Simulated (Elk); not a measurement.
**TaRu: Fourier components of the all-electron density**

```yaml
crystal:
  lattice:
    - [3.04096, 0.00000, 0.00000]
    - [0.00000, 3.04096, 0.00000]
    - [0.00000, 0.00000, 3.40983]
  atoms:
    - { symbol: Ta, position: [0.50000, 0.50000, 0.50000] }
    - { symbol: Ru, position: [0.00000, 0.00000, 0.00000] }
```

Atoms are numbered in the order listed.

The cell is the one relaxed in the Materials Project (mp-1601), not relaxed further here; entries there can be hypothetical.

Spin polarisation is left out, and whether a magnetic state lies lower isn't shown here.

Spin–orbit coupling is left out, though it moves levels of the heavy atoms by tenths of an eV or more.

Method: DFT, PBE, all-electron APW+lo, Dirac cores, scalar-relativistic bands (Elk 11.2.3 with local patches).

The runs use a Γ-centred 11×11×10 k mesh, Fermi–Dirac smearing of 0.0816 eV, R·Kmax = 8 on the mean sphere radius, lmax = 10, no spin polarisation; no run of a second program bears this one out, and levels, gaps and moments can depend on Elk's basis and start.

|F| is in electrons for the cell listed above (2 atoms), for atoms at rest (no thermal factor, no anomalous dispersion); h k l refer to that cell's reciprocal vectors, one member of each set of equal d and |F|.

```csv
h k l,count,d (Å),sin θ/λ (1/Å),F modulus (e)
0 0 1,2,3.4098,0.147,27.32
1 0 0,4,3.0410,0.164,27.05
0 1 1,8,2.2695,0.220,93.71
1 1 0,4,2.1503,0.233,92.20
1 -1 -1,8,1.8188,0.275,25.43
0 0 2,2,1.7049,0.293,85.08
0 2 0,4,1.5205,0.329,81.34
1 0 -2,8,1.4871,0.336,24.19
2 0 1,8,1.3887,0.360,?
2 1 0,8,1.3600,0.368,23.38
1 1 -2,8,1.3359,0.374,76.83
2 1 -1,16,1.2632,0.396,74.73
0 0 3,2,1.1366,0.440,?
2 0 -2,8,1.1348,0.441,70.64
2 2 0,4,1.0751,0.465,68.54
0 1 -3,8,1.0647,0.470,68.06
1 -2 -2,16,1.0632,0.470,20.84
2 -2 -1,8,1.0254,0.488,20.36
3 0 0,4,1.0137,0.493,20.39
1 1 3,8,1.0049,0.498,?
```

Problem. Fill in the row 0 0 3.

Solution. |F| = 21.64 e.

Problem. Fill in the row 1 1 3.

Solution. |F| = 20.18 e.

Problem. Fill in the row 2 0 1.

Solution. |F| = 23.63 e.

Problem. What is F(000)?

Solution. The number of electrons in the cell, 117.

The Elk run behind this (2 atoms in its input) took 84 s of wall time on one thread (processor not recorded).
